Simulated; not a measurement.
The elements of this relaxed trial crystal are hidden behind letters.

```
lattice vectors (Å)
   3.1771    0.0000    0.0000
  -1.5885    2.7514    0.0000
   0.0000    0.0000   10.9408
fractional positions
X 0.0000 0.0000 0.5000
X 0.0000 0.0000 0.7559
X 0.0000 0.0000 0.2441
X 0.6667 0.3333 0.0000
Z 0.6667 0.3333 0.3718
Z 0.6667 0.3333 0.6282
Z 0.3333 0.6667 0.0000
```

Method: DFT PBE, scalar-relativistic, plane waves, PAW. The final run on the 7-atom cell used 420 eV, a Γ-centred 12×12×4 mesh, 0.10 eV smearing and no spin polarisation.

- Space group: P-6m2 (No. 187)
- Conventional cell: a = 3.177 Å, c = 10.941 Å
- Volume per atom: 13.66 Å³
- Density: 7.18 g/cm³
- Energy over the elements: −0.29 eV/atom
- Gap on the 12×12×4 mesh of the 7-atom cell: 0 eV (a metal)

Energies are uncorrected and count from the elements' standard states at the same level.

Task: X is a d-block element of period 5 and Z is a p-block element of period 2. Which elements are they?

Result: X = Nb, Z = N, so the formula is Nb4N3. Density times volume gives a mean mass of 7.18 × 13.66/1.6605 = 59.1 u per atom, and this set has 59.1 u. Among the elements that the hints allow, noble gases aside, only these give it. Nb on a site of symmetry -6m2 is surrounded by 6 N at 2.31 Å and 2 Nb at 2.80 Å; Nb on a site of symmetry 3m is surrounded by 3 N at 2.31 Å and 1 Nb at 2.80 Å; N on a site of symmetry 3m has 6 Nb at 2.31 Å; 2 more sites not described.

The cell is a metal run without spin; a magnetic state may lie lower. Symmetry constrained the relaxation, so the result can be a saddle point. Another cell of Nb4N3 relaxed alike, in I4/mmm (a Materials Project cell), lies 0.70 eV/atom lower, so this cell isn't the stable form at this level.

Wall-clock times with 7 atoms in the input, where recorded: PBE single point (2 runs), 6.1 to 17 s each; PBE cell relaxation (3 runs), 90 s to 2.9 min each. They ran on one thread of Intel Xeon Platinum 8259CL (Skylake/Cascade Lake). Launch command: `dft run input.yaml --threads 1 --pin off --max-ram 2560MiB --backend cpu --events-out ev --progress --plain --runs-dir out`. The times give a sense of scale, and aren't a controlled comparison. The hosts were shared with other jobs. The program was a development build.
